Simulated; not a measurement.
## Convergence test, Mo$_{2}$N

Theory: DFT PBE, scalar-relativistic, plane waves, PAW.

```xyz
6
Lattice="-2.1000 2.1000 4.0000 2.1000 -2.1000 4.0000 2.1000 2.1000 -4.0000" Properties=species:S:1:pos:R:3 pbc="T T T"
Mo    0.0000    0.0000    2.0640
Mo    2.1000    0.0000    0.0640
Mo    2.1000    0.0000    3.9360
Mo    0.0000    0.0000    5.9360
N     0.0000    0.0000    0.0000
N     0.0000    2.1000    2.0000
```

| Quantity | Value |
| --- | --- |
| plane-wave cutoff | 420 eV |
| Γ-centred k-mesh | 6×6×6 |
| spin treatment | unpolarised |

The atoms stay fixed while the smearing width on a coarse mesh is varied. ΔE is the energy extrapolated to zero smearing, less that of the reference run (12×12×12 Γ-centred mesh, Gaussian smearing 0.1 eV). The cell isn't necessarily relaxed at this level. Pressure is positive in compression.

```tsv
rule, width (eV)	ΔE (meV/atom)	ΔF, free energy (meV/atom)	P (GPa)	largest change of a force component (eV/Å)
Gaussian 0.01	-1.88	-0.19	10.58	0.065
Gaussian 0.05	-1.83	-0.36	10.58	0.063
Gaussian 0.1	-1.62	-1.28	10.59	0.062
Gaussian 0.2	-1.29	-5.69	10.68	0.045
Gaussian 0.4	-0.98	-24.5	11.07	0.006
```

Cost: 5 runs of about 0.42 core-minutes in all, on Arm Neoverse V1 (shared hosts).